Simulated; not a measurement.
**Step by step: NiSe, relaxation of cell and atoms**

Computed with DFT, PBEsol, PAW with the program's default frozen-core files, scalar-relativistic.

Command: `dft run input.yaml --threads 1 --pin off --max-ram 3072MiB --backend cpu --events-out ev --progress --plain --runs-dir out` The run took 92 s on 1 thread of Intel(R) Xeon(R) Processor @ 2.50GHz (Skylake/Cascade Lake), on a shared host, peak memory 0.49 GiB.

```yaml
crystal:
  lattice:
    - [3.5816343144, 0.0, 0.0]
    - [-1.7908171572, 3.1017863033, 0.0]
    - [0.0, 0.0, 5.1423462605]
  atoms:
    - { symbol: Ni, position: [0.0, 0.0, 0.0] }
    - { symbol: Ni, position: [0.0, 0.0, 0.5] }
    - { symbol: Se, position: [0.3333333333, 0.6666666667, 0.25] }
    - { symbol: Se, position: [0.6666666667, 0.3333333333, 0.75] }
kpoints:
  mp_grid: { grid: [10, 10, 6] }
scf:
  occupations: { method: fermi_dirac, width: 0.05 }
hamiltonian:
  xc: pbesol
  pseudopotentials: { kind: paw }
output:
  forces: true
  stress: true
  efg: { contact_densities: true }
relax:
  f_tol: 0.005
  max_steps: 80
  cell: {}
```

Spin polarisation is left out, and whether a magnetic state lies lower isn't shown here.

The cell is the one relaxed in the Materials Project (mp-662); entries there can be hypothetical. The listed cell was then made from it by scaling, straining or moving an atom.

The cutoff is 420 eV; energies and pressures of the walk include the program's estimate of the Pulay term. The PAW files were made with PBE; their cores are remade for this functional.

Each frame lists the cell vectors (Å), then Cartesian positions (Å); symmetry keeps all forces zero. Free energies count from the first step, -22459.4896 eV.

The walk took 5 evaluations in all; steps that aren't listed are left out.

Step 1: E = 0.0 meV, P = 4.51 GPa

```
cell 3.5816 0.0000 0.0000 -1.7908 3.1018 0.0000 0.0000 0.0000 5.1423
Ni    0.0000    0.0000    0.0000
Ni    0.0000    0.0000    2.5712
Se    0.0000    2.0679    1.2856
Se    1.7908    1.0339    3.8568
```

Step 2:

```
cell 3.6284 0.0000 0.0000 -1.8142 3.1422 0.0000 0.0000 0.0000 5.1233
Ni    0.0000    0.0000    0.0000
Ni    0.0000    0.0000    2.5617
Se    0.0000    2.0948    1.2808
Se    1.8142    1.0474    3.8425
```

Step 3: E = -33.0 meV, P = 0.03 GPa

```
cell 3.6478 0.0000 0.0000 -1.8239 3.1591 0.0000 0.0000 0.0000 5.1061
Ni    0.0000    0.0000    0.0000
Ni    0.0000    0.0000    2.5531
Se    0.0000    2.1060    1.2765
Se    1.8239    1.0530    3.8296
```

(1) Give the energy, pressure of step 2.

(2) How does the relaxation end?

Answers

(1) E = -30.3 meV, P = 1.08 GPa
```
Ni    0.0000    0.0000    0.0000
Ni    0.0000    0.0000    2.5617
Se    0.0000    2.0948    1.2808
Se    1.8142    1.0474    3.8425
```

(2) It converges, with a = 3.650 Å, b = 3.650 Å, c = 5.101 Å, α = 90.00°, β = 90.00°, γ = 120.00° (conventional cell, space group P6_3/mmc). The last solve (on a basis chosen afresh for the final cell, so its energy is not quite comparable) gives E = -33.4 meV, P = 0.01 GPa:
```
cell 3.6499 0.0000 0.0000 -1.8249 3.1609 0.0000 0.0000 0.0000 5.1005
Ni    0.0000    0.0000    0.0000
Ni    0.0000    0.0000    2.5503
Se    0.0000    2.1073    1.2751
Se    1.8249    1.0536    3.8254
```
